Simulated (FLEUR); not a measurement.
# ScF3 (Pm-3m) in FLEUR: notebook, part 2 of 2

FLEUR MaX-R8.1 (patched build s14). Earlier steps stand in the parts before.

### 6 Equation of state, PBE, 16.80 Å³/atom (volume scaled by 1.04)

Changes to inp.xml since step 5:

```diff
@@ -24,3 +24,3 @@
       <xi:include xmlns:xi="http://www.w3.org/2001/XInclude" href="sym.xml"> </xi:include>
-      <bulkLattice scale="1.0000000000">
+      <bulkLattice scale="1.0131594038">
          <bravaisMatrix>
```

Potentials or basis: all-electron, FLAPW.

Started as:

```sh
inpgen -f crystal.txt -profile moderate
# inp.xml edited to the form shown
fleur
```

Run time: 39 s. Hardware: 1 thread of Intel Xeon 6975P-C (Granite Rapids), shared host; peak memory 0.1 GiB.

It converged, with:

```yaml
Free_energy: -28959.2020 eV
Band_gap_on_the_k_mesh: 6.16 eV, indirect (least direct gap 6.65 eV)
Valence_electrons_inside_the_program's_atomic_spheres: Sc 8.18; F 5.92 (radii Sc 1.93, F 1.48 bohr)
```

Caveat: the plane-wave cutoff is short for the semicore states, which can make moduli rough; an odd mesh through Γ misses points on the zone boundary, where band edges often lie.

### 7 Equation of state, PBE, 17.12 Å³/atom (volume scaled by 1.06)

Changes to inp.xml since step 6:

```diff
@@ -24,3 +24,3 @@
       <xi:include xmlns:xi="http://www.w3.org/2001/XInclude" href="sym.xml"> </xi:include>
-      <bulkLattice scale="1.0131594038">
+      <bulkLattice scale="1.0196128224">
          <bravaisMatrix>
```

Started as:

```sh
inpgen -f crystal.txt -profile moderate
# inp.xml edited to the form shown
fleur
```

Wall time 43 s (1 thread of Intel Xeon 6975P-C (Granite Rapids), shared host); peak memory 0.1 GiB.

It converged, with:

```
Free energy                                           : -28959.1918 eV
Band gap on the k mesh                                : 6.05 eV, indirect (least direct gap 6.54 eV)
Valence electrons inside the program's atomic spheres : Sc 8.16; F 5.92 (radii Sc 1.93, F 1.48 bohr)
```

Caveat: the plane-wave cutoff is short for the semicore states, which can make moduli rough; an odd mesh through Γ misses points on the zone boundary, where band edges often lie.

### 8 Equation of state, PBE

Potentials or basis: all-electron, FLAPW.

No new run: the results of the series are fitted here.

Results:

```
Equilibrium volume : 16.75 Å³/atom (rough: see the caveat)
Bulk modulus       : 96 GPa (rough)
```

Energy against volume, from the lowest point:
```
volume (Å³/atom)  energy (meV/atom)
          15.181              49.02
          15.504              30.18
          16.150               7.04
          16.796               0.00
          17.119               2.55
```

Caveat: the fit is doubtful: noisy points or a state that changes with volume; small basis for a fit; the plane-wave cutoff is short for the semicore states, which can make moduli rough.
